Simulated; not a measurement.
# LiHfSe2: convergence with ecutfock ratio

The system is LiHfSe2.

```
Hf Se Li
1.0
     3.70598    0.00000    0.00000
    -1.85299    3.20947    0.00000
     0.00000    0.00000    6.59956
Hf Se Li
1 2 1
Direct
  0.00000 0.00000 0.00000
  0.66667 0.33333 0.75170
  0.33333 0.66667 0.24830
  0.00000 0.00000 0.50000
```

The cell comes from a database or a generator and needn't be the stable form of this composition.

```yaml
Program: an electronic-structure code
Task: convergence study
Functional: PBE0
Potentials_or_basis: built-in PAW
Cutoff: 420 eV
Density_cutoff: 1680 eV
k_mesh: 4 × 4 × 2
Occupations: fermi-dirac, width 0.05 eV
Spin: no spin polarisation
```

These are the settings of the first run; the series varies ecutfock ratio, with any setting tied to it.

Hardware: 2 threads of AMD EPYC 9R45 96-Core Processor (Zen 5) (shared host).

**Question.** The values tried are 1, 2, 3, 4, loosest first. From which on does the energy stay within 1 meV/atom of the tightest run that finished?

**Answer.** From 2 on.

```
ecutfock ratio  energy less the tightest run, at zero smearing (meV/atom)  SCF cycles  CPU time (s)  peak memory (GiB)
             1                                                       5.29          33            19               0.89
             2                                                       0.00          36            21               0.94
             3                                                       0.00          36            23                  1
             4                                                       0.00          34            23                1.1
```

The tightest run that finished is the yardstick and may itself not be fully converged.

Caveat, for the tightest run too: the k mesh is coarse (spacing up to 0.49 Å⁻¹), so the values aren't converged, least of all with exact exchange. Spin-orbit coupling is left out, which matters for the levels of Hf.
